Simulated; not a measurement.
# SnS2: a relaxation, part 2 of 3

Aim: relax the cell and atoms of SnS2.

DFT PBEsol, scalar-relativistic, plane waves, PAW. The steps go on from the part before.

### 3 Full relaxation

input.yaml reads:

```yaml
crystal:
  lattice:
    - [3.6758468805, 0.0, 0.0]
    - [-1.8379234402, 3.1833767789, 0.0]
    - [0.0, 0.0, 12.33894862]
  atoms:
    - { symbol: Sn, position: [0.33333333, 0.66666667, 0.62501007] }
    - { symbol: Sn, position: [0.66666667, 0.33333333, 0.12501007] }
    - { symbol: S, position: [0.66666667, 0.33333333, 0.74340412] }
    - { symbol: S, position: [0.33333333, 0.66666667, 0.24340412] }
    - { symbol: S, position: [0.0, 0.0, 0.00658781] }
    - { symbol: S, position: [0.0, 0.0, 0.50658781] }
basis:
  ecutwfc: 420
kpoints:
  mp_grid: { grid: [9, 9, 4] }
hamiltonian:
  xc: pbesol
scf:
  occupations: { method: gaussian, width: 0.02 }
output:
  forces: true
  stress: true
  eigenvalues: true
  write_density: true
  write_potential: true
  elf: true
  volumetric_format: npy
relax:
  adjacent_minimum: "off"
  f_tol: 0.005
  max_steps: 80
  cell: { stress_tol: 0.05 }
```

Started as:

```
> dft run input.yaml --threads 4 --pin off --max-ram 9216MiB --backend cpu --events-out ev --progress --plain --runs-dir out
```

Output:

```text
Warning: RAYON_NUM_THREADS=4 ignored (pool sized by the plan → 4); use --threads N
Engine: dft, x86_64-unknown-linux-gnu
Pseudopotentials: kind: paw
Pseudopotential: Sn, paw, valence charge 14, recommended cutoff 420 eV (normal), Sn.paw
Pseudopotential: S, paw, valence charge 6, recommended cutoff 420 eV (normal), S.paw
Functional definition: PBEsol
  exchange = pbesol_x
  correlation = pbesol_c
Crystal: 6 atoms, lattice volume = 144.386 Å³
Basis set: ecut = 420 eV, 2837 PW (Γ), exchange–correlation on 50×50×180 points (8 copies of the dense FFT grid, shifted against one another)
Bands: 32, of which v1, the nominal top of the filled ones, is band 26 counted from 1 (25 counted from 0)
Symmetry: 12 space group operations
Space group: P63mc (ITA 186), of the structure as read, at distance tolerance 5.2e-5 Å
k-points: 36 of 324 (time reversal used)
Non-local potential: Sn, projectors of the file, l = 0: 2, l = 1: 2, l = 2: 2, l = 3: 2
Non-local potential: S, projectors of the file, l = 0: 2, l = 1: 2, l = 2: 2
PAW form: soft (Blöchl's): semilocal exchange-correlation on the pseudo side does not see the compensation charge
PAW frozen core: Sn, regenerated for the run's functional, and the local potential with it (the file was generated under x = pbe(κ = 0.804, μ = 0.2195149727645171), c = pbe(β = 0.06672455060314922))
PAW frozen core: S, regenerated for the run's functional, and the local potential with it (the file was generated under x = pbe(κ = 0.804, μ = 0.2195149727645171), c = pbe(β = 0.06672455060314922))
PAW one-centre angular grid: Sn, 590 points (default); XC on 64 Gauss nodes
PAW one-centre angular grid: S, 110 points (default); XC on 64 Gauss nodes
Initial density: superposition of atomic densities (neutral atoms: chi_scale 0, normalization atom), corrected by the library's trained network
Initial wavefunctions: pseudopotential atomic-orbital guess
Functional: x = pbesol(κ = 0.804, μ = 0.12345679012345678), c = pbesol(β = 0.046)
SCF iter   1: F=—  HF=-15441.672166 eV  |F-HF|=—  |Δ(HF+E_count)|=         —  Δρ=4.72e-3  dr2=5.19e-2  ethr=1.77e-3  ⟨swp⟩=7.4  Hψ=5463  notcnv=0
preconditioner: auto → Resta (q_TF=auto, 2.301 Å⁻¹)  ε∞=3.1  [insulator: Δε(μ)=1.354 eV  Ē_g=15.424 eV  σ=0.020 eV  W_gap=1.00  n_scr=38 (ndim 8)  ℏωp=22.3 eV  f_vac=0.051  D(μ)=0.00/eV (n_scr^D=0)  ε∞_Penn≈3.1]
SCF iter   2: F=—  HF=-15441.656803 eV  |F-HF|=—  |Δ(HF+E_count)|=   1.54e-2  Δρ=1.72e-3  dr2=4.64e-3  ethr=9.99e-5  ⟨swp⟩=2.5  Hψ=1990  notcnv=0  defer=68
SCF iter   3: F=—  HF=-15441.655732 eV  |F-HF|=—  |Δ(HF+E_count)|=   1.07e-3  Δρ=4.89e-4  dr2=3.20e-4  ethr=8.92e-6  ⟨swp⟩=2.0  Hψ=2168  notcnv=0  defer=68
SCF iter   4: F=—  HF=-15441.655800 eV  |F-HF|=—  |Δ(HF+E_count)|=   6.83e-5  Δρ=1.93e-4  dr2=5.28e-5  ethr=6.16e-7  ⟨swp⟩=2.0  Hψ=1643  notcnv=0  defer=68
SCF iter   5: F=—  HF=-15441.655827 eV  |F-HF|=—  |Δ(HF+E_count)|=   2.73e-5  Δρ=2.86e-5  dr2=1.33e-6  ethr=1.02e-7  ⟨swp⟩=2.0  Hψ=1470  notcnv=0  defer=68
SCF iter   6: F=—  HF=-15441.655830 eV  |F-HF|=—  |Δ(HF+E_count)|=   2.30e-6  Δρ=7.32e-6  dr2=1.35e-7  ethr=1.92e-10  ⟨swp⟩=15.1  Hψ=9695  notcnv=0
SCF iter   7: F=-15441.655830 eV  HF=-15441.655830 eV  |F-HF|=2.59e-8  |Δ(HF+E_count)|=   1.55e-7  Δρ=4.34e-6  dr2=5.95e-8  ethr=1.92e-10  ⟨swp⟩=9.6  Hψ=7672  notcnv=0
SCF 1 converged in 7 iterations: F = -15441.655830 eV  dr2 = 5.95e-8
relax step   1: F+E_penalty+E_count = -15441.65582965 eV  Δ(F+E_penalty+E_count) = +0.000e0 eV  max|allowed force component| = 4.768e-2 eV/Å  Δτ_max = 0.0000 Å  P = -0.568 GPa  Ω = 144.386 Å³  (7 SCF iters, dr2 threshold 1.00e-7 eV, accepted)
Crystal: 6 atoms, lattice volume = 138.444 Å³
Basis set: ecut = 420 eV, 2657 PW (Γ), exchange–correlation on 50×50×180 points (8 copies of the dense FFT grid, shifted against one another)
Initial density: handed on by an earlier stage of this run
Initial wavefunctions: those handed on with the density
iter 1 solved again at ethr=5.00e-5 eV; its pass at ethr=3.10e-3 eV (dr2=2.60e-2 eV) is discarded
SCF iter   1: F=—  HF=-15441.645410 eV  |F-HF|=—  |Δ(HF+E_count)|=         —  Δρ=3.62e-3  dr2=2.67e-2  ethr=5.00e-5  ⟨swp⟩=2.1  Hψ=6656  notcnv=0
preconditioner: auto → Resta (q_TF=auto, 2.317 Å⁻¹)  ε∞=3.2  [insulator: Δε(μ)=1.234 eV  Ē_g=15.476 eV  σ=0.020 eV  W_gap=1.00  n_scr=38 (ndim 8)  ℏωp=22.8 eV  f_vac=0.027  D(μ)=0.00/eV (n_scr^D=0)  ε∞_Penn≈3.2]
SCF iter   2: F=—  HF=-15441.637981 eV  |F-HF|=—  |Δ(HF+E_count)|=   7.43e-3  Δρ=1.81e-3  dr2=5.26e-3  ethr=5.00e-5  ⟨swp⟩=2.4  Hψ=1695  notcnv=0
SCF iter   3: F=—  HF=-15441.636162 eV  |F-HF|=—  |Δ(HF+E_count)|=   1.82e-3  Δρ=3.86e-4  dr2=4.00e-4  ethr=1.01e-5  ⟨swp⟩=2.3  Hψ=1764  notcnv=0
SCF iter   4: F=—  HF=-15441.636090 eV  |F-HF|=—  |Δ(HF+E_count)|=   7.22e-5  Δρ=1.25e-4  dr2=2.55e-5  ethr=7.69e-7  ⟨swp⟩=2.1  Hψ=1585  notcnv=0
SCF iter   5: F=—  HF=-15441.636104 eV  |F-HF|=—  |Δ(HF+E_count)|=   1.38e-5  Δρ=2.76e-5  dr2=1.42e-6  ethr=4.90e-8  ⟨swp⟩=2.2  Hψ=1593  notcnv=0
SCF iter   6: F=-15441.636106 eV  HF=-15441.636106 eV  |F-HF|=1.49e-7  |Δ(HF+E_count)|=   1.92e-6  Δρ=6.20e-6  dr2=6.93e-8  ethr=1.15e-9  ⟨swp⟩=11.9  Hψ=9125  notcnv=0
SCF 2 converged in 6 iterations: F = -15441.636106 eV  dr2 = 6.93e-8
relax step   2: F+E_penalty+E_count = -15441.63610602 eV  Δ(F+E_penalty+E_count) = +1.972e-2 eV  max|allowed force component| = 2.530e-1 eV/Å  Δτ_max = 0.0584 Å  P = +0.156 GPa  Ω = 138.444 Å³  energy of the carried Pulay correction = +1.537e-3 eV  (6 SCF iters, dr2 threshold 6.00e-7 eV, rejected (line search))
Crystal: 6 atoms, lattice volume = 141.538 Å³
Basis set: ecut = 420 eV, 2705 PW (Γ), exchange–correlation on 50×50×180 points (8 copies of the dense FFT grid, shifted against one another)
iter 1 solved again at ethr=2.01e-5 eV; its pass at ethr=3.10e-3 eV (dr2=1.04e-2 eV) is discarded
SCF iter   1: F=—  HF=-15441.668261 eV  |F-HF|=—  |Δ(HF+E_count)|=         —  Δρ=2.38e-3  dr2=1.09e-2  ethr=2.01e-5  ⟨swp⟩=2.4  Hψ=6905  notcnv=0
preconditioner: auto → Resta (q_TF=auto, 2.309 Å⁻¹)  ε∞=3.1  [insulator: Δε(μ)=1.368 eV  Ē_g=15.458 eV  σ=0.020 eV  W_gap=1.00  n_scr=38 (ndim 8)  ℏωp=22.5 eV  f_vac=0.039  D(μ)=0.00/eV (n_scr^D=0)  ε∞_Penn≈3.1]
SCF iter   2: F=—  HF=-15441.665187 eV  |F-HF|=—  |Δ(HF+E_count)|=   3.07e-3  Δρ=1.22e-3  dr2=2.49e-3  ethr=2.01e-5  ⟨swp⟩=2.0  Hψ=1633  notcnv=0
SCF iter   3: F=—  HF=-15441.664315 eV  |F-HF|=—  |Δ(HF+E_count)|=   8.72e-4  Δρ=2.24e-4  dr2=1.63e-4  ethr=4.79e-6  ⟨swp⟩=2.1  Hψ=1688  notcnv=0
SCF iter   4: F=—  HF=-15441.664293 eV  |F-HF|=—  |Δ(HF+E_count)|=   2.20e-5  Δρ=8.75e-5  dr2=1.19e-5  ethr=3.13e-7  ⟨swp⟩=2.0  Hψ=1517  notcnv=0
SCF iter   5: F=—  HF=-15441.664293 eV  |F-HF|=—  |Δ(HF+E_count)|=   2.93e-7  Δρ=1.67e-5  dr2=5.15e-7  ethr=2.30e-8  ⟨swp⟩=2.0  Hψ=1544  notcnv=0
SCF iter   6: F=—  HF=-15441.664294 eV  |F-HF|=—  |Δ(HF+E_count)|=   6.42e-7  Δρ=4.74e-6  dr2=3.83e-8  ethr=9.91e-10  ⟨swp⟩=2.8  Hψ=2026  notcnv=0
SCF iter   7: F=—  HF=-15441.664294 eV  |F-HF|=—  |Δ(HF+E_count)|=   1.00e-7  Δρ=1.45e-6  dr2=6.14e-9  ethr=7.36e-11  ⟨swp⟩=2.0  Hψ=1728  notcnv=0
SCF iter   8: F=—  HF=-15441.664294 eV  |F-HF|=—  |Δ(HF+E_count)|=   2.66e-9  Δρ=5.57e-7  dr2=8.06e-10  ethr=1.18e-11  ⟨swp⟩=2.0  Hψ=1575  notcnv=0
SCF iter   9: F=-15441.664294 eV  HF=-15441.664294 eV  |F-HF|=1.56e-10  |Δ(HF+E_count)|=  7.24e-10  Δρ=1.59e-7  dr2=4.89e-11  ethr=1.00e-12  ⟨swp⟩=5.5  Hψ=6301  notcnv=0
SCF 3 converged in 9 iterations: F = -15441.664294 eV  dr2 = 4.89e-11
relax step   3: F+E_penalty+E_count = -15441.66429390 eV  Δ(F+E_penalty+E_count) = -8.464e-3 eV  max|allowed force component| = 1.880e-2 eV/Å  Δτ_max = 0.0202 Å  P = +0.056 GPa  Ω = 141.538 Å³  energy of the carried Pulay correction = +7.287e-4 eV  (9 SCF iters, accepted)
Crystal: 6 atoms, lattice volume = 141.139 Å³
iter 1 solved again at ethr=1.64e-7 eV; its pass at ethr=3.10e-3 eV (dr2=8.55e-5 eV) is discarded
SCF iter   1: F=—  HF=-15441.664671 eV  |F-HF|=—  |Δ(HF+E_count)|=         —  Δρ=2.50e-4  dr2=5.76e-5  ethr=1.64e-7  ⟨swp⟩=3.0  Hψ=6479  notcnv=0
preconditioner: auto → Resta (q_TF=auto, 2.310 Å⁻¹)  ε∞=3.1  [insulator: Δε(μ)=1.365 eV  Ē_g=15.468 eV  σ=0.020 eV  W_gap=1.00  n_scr=38 (ndim 8)  ℏωp=22.5 eV  f_vac=0.036  D(μ)=0.00/eV (n_scr^D=0)  ε∞_Penn≈3.1]
SCF iter   2: F=—  HF=-15441.664654 eV  |F-HF|=—  |Δ(HF+E_count)|=   1.75e-5  Δρ=1.31e-4  dr2=1.44e-5  ethr=1.11e-7  ⟨swp⟩=2.1  Hψ=1637  notcnv=0
SCF iter   3: F=—  HF=-15441.664652 eV  |F-HF|=—  |Δ(HF+E_count)|=   2.10e-6  Δρ=1.80e-5  dr2=8.18e-7  ethr=2.77e-8  ⟨swp⟩=2.3  Hψ=1666  notcnv=0
SCF iter   4: F=—  HF=-15441.664652 eV  |F-HF|=—  |Δ(HF+E_count)|=   2.87e-8  Δρ=6.10e-6  dr2=7.53e-8  ethr=1.57e-9  ⟨swp⟩=2.0  Hψ=1524  notcnv=0
SCF iter   5: F=-15441.664652 eV  HF=-15441.664652 eV  |F-HF|=5.04e-9  |Δ(HF+E_count)|=   7.48e-8  Δρ=1.59e-6  dr2=5.29e-9  ethr=4.25e-11  ⟨swp⟩=8.8  Hψ=7089  notcnv=0
SCF 4 converged in 5 iterations: F = -15441.664652 eV  dr2 = 5.29e-9
relax step   4: F+E_penalty+E_count = -15441.66465181 eV  Δ(F+E_penalty+E_count) = -3.579e-4 eV  max|allowed force component| = 1.335e-3 eV/Å  Δτ_max = 0.0059 Å  P = -0.007 GPa  Ω = 141.139 Å³  energy of the carried Pulay correction = +8.318e-4 eV  (5 SCF iters, dr2 threshold 2.21e-8 eV, accepted)
Crystal: 6 atoms, lattice volume = 140.581 Å³
Basis set: ecut = 420 eV, 2693 PW (Γ), exchange–correlation on 50×50×180 points (8 copies of the dense FFT grid, shifted against one another)
iter 1 solved again at ethr=2.32e-7 eV; its pass at ethr=3.10e-3 eV (dr2=1.21e-4 eV) is discarded
SCF iter   1: F=—  HF=-15441.664972 eV  |F-HF|=—  |Δ(HF+E_count)|=         —  Δρ=2.98e-4  dr2=6.99e-5  ethr=2.32e-7  ⟨swp⟩=3.0  Hψ=6584  notcnv=0
preconditioner: auto → Resta (q_TF=auto, 2.312 Å⁻¹)  ε∞=3.1  [insulator: Δε(μ)=1.353 eV  Ē_g=15.467 eV  σ=0.020 eV  W_gap=1.00  n_scr=38 (ndim 8)  ℏωp=22.6 eV  f_vac=0.034  D(μ)=0.00/eV (n_scr^D=0)  ε∞_Penn≈3.1]
SCF iter   2: F=—  HF=-15441.664955 eV  |F-HF|=—  |Δ(HF+E_count)|=   1.65e-5  Δρ=1.56e-4  dr2=1.76e-5  ethr=1.34e-7  ⟨swp⟩=1.9  Hψ=1521  notcnv=0
SCF iter   3: F=—  HF=-15441.664954 eV  |F-HF|=—  |Δ(HF+E_count)|=   9.81e-7  Δρ=1.93e-5  dr2=7.85e-7  ethr=3.38e-8  ⟨swp⟩=2.3  Hψ=1747  notcnv=0
SCF iter   4: F=—  HF=-15441.664956 eV  |F-HF|=—  |Δ(HF+E_count)|=   1.64e-6  Δρ=6.46e-6  dr2=8.61e-8  ethr=1.51e-9  ⟨swp⟩=2.1  Hψ=1566  notcnv=0
SCF iter   5: F=-15441.664956 eV  HF=-15441.664956 eV  |F-HF|=1.03e-8  |Δ(HF+E_count)|=   1.19e-7  Δρ=1.98e-6  dr2=9.45e-9  ethr=2.35e-11  ⟨swp⟩=9.2  Hψ=7230  notcnv=0
SCF 5 converged in 5 iterations: F = -15441.664956 eV  dr2 = 9.45e-9
relax step   5: F+E_penalty+E_count = -15441.66495584 eV  Δ(F+E_penalty+E_count) = -3.040e-4 eV  max|allowed force component| = 7.968e-3 eV/Å  Δτ_max = 0.0067 Å  P = -0.025 GPa  Ω = 140.581 Å³  energy of the carried Pulay correction = +9.768e-4 eV  (5 SCF iters, dr2 threshold 1.22e-8 eV, accepted)
Crystal: 6 atoms, lattice volume = 140.411 Å³
iter 1 solved again at ethr=1.92e-8 eV; its pass at ethr=3.10e-3 eV (dr2=9.99e-6 eV) is discarded
SCF iter   1: F=—  HF=-15441.665039 eV  |F-HF|=—  |Δ(HF+E_count)|=         —  Δρ=8.87e-5  dr2=6.91e-6  ethr=1.92e-8  ⟨swp⟩=3.0  Hψ=6505  notcnv=0
preconditioner: auto → Resta (q_TF=auto, 2.312 Å⁻¹)  ε∞=3.1  [insulator: Δε(μ)=1.347 eV  Ē_g=15.467 eV  σ=0.020 eV  W_gap=1.00  n_scr=38 (ndim 8)  ℏωp=22.6 eV  f_vac=0.034  D(μ)=0.00/eV (n_scr^D=0)  ε∞_Penn≈3.1]
SCF iter   2: F=—  HF=-15441.665033 eV  |F-HF|=—  |Δ(HF+E_count)|=   6.70e-6  Δρ=4.64e-5  dr2=1.87e-6  ethr=1.33e-8  ⟨swp⟩=1.0  Hψ=1152  notcnv=0
SCF iter   3: F=—  HF=-15441.665033 eV  |F-HF|=—  |Δ(HF+E_count)|=   9.84e-8  Δρ=5.45e-6  dr2=4.58e-8  ethr=3.59e-9  ⟨swp⟩=2.3  Hψ=1778  notcnv=0
SCF iter   4: F=-15441.665033 eV  HF=-15441.665033 eV  |F-HF|=9.53e-10  |Δ(HF+E_count)|=   4.18e-8  Δρ=1.78e-6  dr2=8.99e-9  ethr=2.44e-11  ⟨swp⟩=9.8  Hψ=7507  notcnv=0
SCF 6 converged in 4 iterations: F = -15441.665033 eV  dr2 = 8.99e-9
relax step   6: F+E_penalty+E_count = -15441.66503281 eV  Δ(F+E_penalty+E_count) = -7.697e-5 eV  max|allowed force component| = 1.192e-4 eV/Å  Δτ_max = 0.0014 Å  P = -0.001 GPa  Ω = 140.411 Å³  energy of the carried Pulay correction = +1.021e-3 eV  (4 SCF iters, dr2 threshold 1.27e-8 eV, accepted)
Initial wavefunctions: pseudopotential atomic-orbital guess (no wavefunctions were taken with the density)
iter 1 solved again at ethr=4.21e-7 eV; its pass at ethr=3.10e-3 eV (dr2=2.19e-4 eV) is discarded
SCF iter   1: F=—  HF=-15441.664064 eV  |F-HF|=—  |Δ(HF+E_count)|=         —  Δρ=2.54e-5  dr2=1.22e-7  ethr=4.21e-7  ⟨swp⟩=3.1  Hψ=8297  notcnv=0
eigensolver tolerance schedule: the retry pair's looser diagonalisation over-reported the residual by 1786.64 of it (diagonalisation noise at 0.32 of the residual, at the tolerance the schedule requests for it); recorded, not acted on — ethr = c·dr2/N_el stays at c = 1.0e-1
SCF iter   2: F=—  HF=-15441.664062 eV  |F-HF|=—  |Δ(HF+E_count)|=   2.21e-6  Δρ=1.31e-5  dr2=3.48e-8  ethr=2.35e-10  ⟨swp⟩=3.2  Hψ=2460  notcnv=0
SCF iter   3: F=—  HF=-15441.664062 eV  |F-HF|=—  |Δ(HF+E_count)|=   8.65e-8  Δρ=2.05e-6  dr2=4.86e-9  ethr=6.69e-11  ⟨swp⟩=2.0  Hψ=2043  notcnv=0
SCF iter   4: F=—  HF=-15441.664062 eV  |F-HF|=—  |Δ(HF+E_count)|=  6.66e-10  Δρ=6.51e-7  dr2=3.47e-10  ethr=9.34e-12  ⟨swp⟩=3.0  Hψ=2118  notcnv=0
SCF iter   5: F=-15441.664062 eV  HF=-15441.664062 eV  |F-HF|=5.46e-12  |Δ(HF+E_count)|=  1.78e-10  Δρ=1.22e-7  dr2=3.74e-11  ethr=1.00e-12  ⟨swp⟩=7.3  Hψ=5935  notcnv=0
SCF 7 converged in 5 iterations: F = -15441.664062 eV  dr2 = 3.74e-11
relax step   7: F+E_penalty+E_count = -15441.66406162 eV  Δ(F+E_penalty+E_count) = +9.712e-4 eV  max|allowed force component| = 4.487e-4 eV/Å  Δτ_max = 0.0000 Å  P = -0.002 GPa  Ω = 140.411 Å³  stress off target by 7.89e-3 GPa  SCF on the basis re-selected at this cell (its energy is not comparable with the rows above)  (5 SCF iters)
basis re-selected at this cell: Δ(F+E_penalty+E_count) = +9.712e-4 eV, ΔP = -0.001 GPa vs the last step (what re-selecting the basis moved, of the pressure what is left beyond the Pulay correction that the steps carried, after the strain that the cell walked since its last selection, with what the two solves' SCF thresholds leave and, on support functions, any second-order correction that the steps lacked; it is no measure of the basis error at this ecutwfc). This SCF's stress stands 7.89e-3 GPa from its target on what of the cell is left free (relax.cell.stress_tol is 5.00e-2 GPa) and its largest allowed force component is 4.49e-4 eV/Å (relax.f_tol is 5.00e-3 eV/Å): within both
SCF converged after 5 iterations
Free energy (F): -15441.664062 eV
Harris-Foulkes:  -15441.664062 eV  (|F-HF|=5.46e-12)
Internal energy: -15441.664062 eV  (E = F + TS)
E sigma→0 (E₀):  -15441.664062 eV
Fermi energy:    6.568632 eV
--- Per-component energies (eV) ---
  E_band       = -262.986255
  E_kinetic    = 800.910504
  E_local      = -3381.220207  (includes V_loc(G=0)·N_el)
  E_nonlocal   = 58.227027
  E_hartree    = 1773.031634
  E_xc         = -1138.664601
  E_vxc        = -538.687561  (∫ρ·V_xc dr)
  E_paw        = -10479.110544  (= ΣΔE_a)
  E_vpaw       = -748.279149  (= ΣTr[D̂ρ^β])
  E_aug_tail   = 0.000005  (compensation charges beyond the density's cutoff)
  E_ewald      = -3075.655357
  E_core_change = 0.817477  (= ΣΔE_core)
  E_smearing   = -0.000000  (= −TS)
  E_closure    = -0.000000  (closes the sum)
  Σ components = -15441.664062   (vs F -15441.664062, Δ=0.00e0)
--- Forces (eV/Å), atoms counted from 1 ---
  atom   1  Sn    -0.00000000     0.00000000     0.00004407
  atom   2  Sn     0.00000000    -0.00000000     0.00004407
  atom   3  S     -0.00000000     0.00000000     0.00040345
  atom   4  S     -0.00000000    -0.00000000     0.00040345
  atom   5  S      0.00000000     0.00000000    -0.00044933
  atom   6  S      0.00000000    -0.00000000    -0.00044933
  max |Σ_I F_I| component: 3.64e-6 eV/Å
--- Stress (GPa, compression-positive) ---
        0.000360       0.000000       0.000000
        0.000000       0.000360       0.000000
        0.000000       0.000000      -0.007893
  P = ⅓ Tr σ = -0.0024 GPa (-0.024 kbar)
--- Band table (eV; the first three rows and the last of 36) ---
  k-point 0: bands = ["-14.8632", "-14.8632", "-14.8632", "-14.8632", "-14.8172", "-14.8171", "-14.7904", "-14.7904", "-14.7904", "-14.7904", "-7.7650", "-7.6449", "-6.0269", "-5.7612", "0.4507", "1.2970", "4.1875", "5.2997", "5.2997", "5.3794", "5.3794", "5.6870", "5.6870", "5.7809", "5.7809", "5.8370", "7.8511", "8.9294", "9.5206", "9.6207", "11.1815", "11.1815"]
  k-point 1: bands = ["-14.8632", "-14.8632", "-14.8632", "-14.8632", "-14.8172", "-14.8171", "-14.7904", "-14.7904", "-14.7904", "-14.7904", "-7.7491", "-7.6644", "-5.9871", "-5.7995", "0.5534", "1.1420", "4.4207", "5.3094", "5.3094", "5.3651", "5.3651", "5.5492", "5.7034", "5.7034", "5.7691", "5.7691", "8.0779", "8.8124", "9.5345", "9.6054", "11.1949", "11.1949"]
  k-point 2: bands = ["-14.8632", "-14.8632", "-14.8632", "-14.8632", "-14.8171", "-14.8171", "-14.7904", "-14.7904", "-14.7904", "-14.7904", "-7.7085", "-7.7085", "-5.8925", "-5.8925", "0.8237", "0.8237", "4.9643", "4.9643", "5.3351", "5.3351", "5.3351", "5.3351", "5.7384", "5.7384", "5.7384", "5.7384", "8.4913", "8.4913", "9.5691", "9.5691", "11.2271", "11.2271"]
  k-point 35: bands = ["-14.8859", "-14.8859", "-14.8859", "-14.8859", "-14.7906", "-14.7906", "-14.7906", "-14.7906", "-14.7644", "-14.7644", "-5.2723", "-5.2723", "-5.2722", "-5.2722", "-1.1792", "-1.1792", "2.1595", "2.1595", "2.1722", "2.1722", "2.5825", "2.5825", "5.1443", "5.1443", "5.1467", "5.1467", "8.4620", "8.4620", "11.9081", "11.9081", "11.9619", "11.9619"]
--- Relaxed structure (6 steps of the walk, 5 accepted, 1 SCFs on fresh bases) ---
  F+E_penalty+E_count = -15441.66406162 eV   max|allowed force component| = 4.487e-4 eV/Å   (the final SCF, on the basis selected at the relaxed cell)
  cell:  # Å, volume = 140.4108 Å³
    - [3.6512249347327135, -2.8674181276143927e-11, 1.619339613153496e-33]
    - [-1.8256124673415244, 3.1620535484240464, -2.5237011027492078e-33]
    - [5.435740098682012e-33, -6.64368234283357e-33, 12.161656408435983]
  atoms:
    - { symbol: Sn, position: [0.33333333333333337, 0.6666666666666666, 0.6250195802093952] }
    - { symbol: Sn, position: [0.6666666666666667, 0.33333333333333326, 0.12501958020939527] }
    - { symbol: S, position: [0.6666666666666667, 0.33333333333333326, 0.7461697853766964] }
    - { symbol: S, position: [0.33333333333333337, 0.6666666666666666, 0.24616978537669656] }
    - { symbol: S, position: [-1.0925354622002727e-32, -1.3444353647412595e-32, 0.0038126344139082936] }
    - { symbol: S, position: [1.1538968583967477e-32, 1.3740129427659053e-32, 0.5038126344139083] }
```

Run time: 15 s. Hardware: 4 threads of Intel Xeon 6975P-C (Granite Rapids), shared host; peak memory 0.54 GiB.

Relaxation path:

```csv
step,energy from step 1 (eV/cell),largest force component (eV/Å),pressure (GPa),volume (Å³)
1,0.0000,0.0477,-0.57,144.39
2,0.0197,0.2530,0.16,138.44
3,-0.0085,0.0188,0.06,141.54
4,-0.0088,0.0013,-0.01,141.14
5,-0.0091,0.0080,-0.03,140.58
6,-0.0092,0.0001,0.00,140.41
7,-0.0082,0.0004,0.00,140.41
```

Step 1 is the start. Step 7 repeats the geometry before it on a plane-wave basis chosen anew for that cell, so its energy need not be comparable with the rows above. Step 2 was tried and not accepted.

|  | before | after | change |
| --- | --- | --- | --- |
| a (Å) | 3.676 | 3.651 | -0.7 % |
| b (Å) | 3.676 | 3.651 | -0.7 % |
| c (Å) | 12.339 | 12.162 | -1.4 % |
| volume (Å³/atom) | 24.06 | 23.40 | -2.8 % |
| shortest distance (Å) | 2.576 | 2.572 | -0.2 % |
| space group (0.01 Å) | P6_3mc | P6_3mc | same |

The run keeps the 12 symmetry operations of the start, so it could not have lowered the symmetry.

Density in a lattice plane of the grid's cell (edges 3.65 and 12.16 Å, at 0.333 of the third edge), which holds Sn and S.

Ten even steps from '0' (0.01 e/Å³) to '9' (9.29 e/Å³):
```
00000000
00000000
00000000
00000110
00001000
00000110
00000000
00000000
00000000
00000000
00000000
00000000
00000000
00000000
00000000
00000000
00002971
00002971
00000000
00000000
```
Columns run along the first of these edges and rows up along the second, over one cell in 8 and 20 even steps from the bottom left corner. Atoms in the plane (fractional): Sn at (0.67, 0.13), S at (0.67, 0.75).

ELF in the same plane.

Ten even steps from '0' (0.01) to '9' (0.90):
```
57740001
02200000
00016985
50179999
71288029
52279788
22235664
23321001
57741002
78851002
57740002
01100000
01100000
57741001
78862113
56642223
22221002
22221002
56642223
78862113
```
Columns run along the first of these edges and rows up along the second, over one cell in 8 and 20 even steps from the bottom left corner. Atoms in the plane (fractional): Sn at (0.67, 0.13), S at (0.67, 0.75).

Both are smooth fields of the valence electrons: close to the nuclei they are not physical.

Outside the cores ELF peaks at 0.94 beside S, off the lines to its neighbours, 0.9 Å from S; 0.87 on the S–Sn line, 0.8 Å from S; 0.87 in the shell around S, 0.8 Å from S.

(Continued in part 3 of 3.)
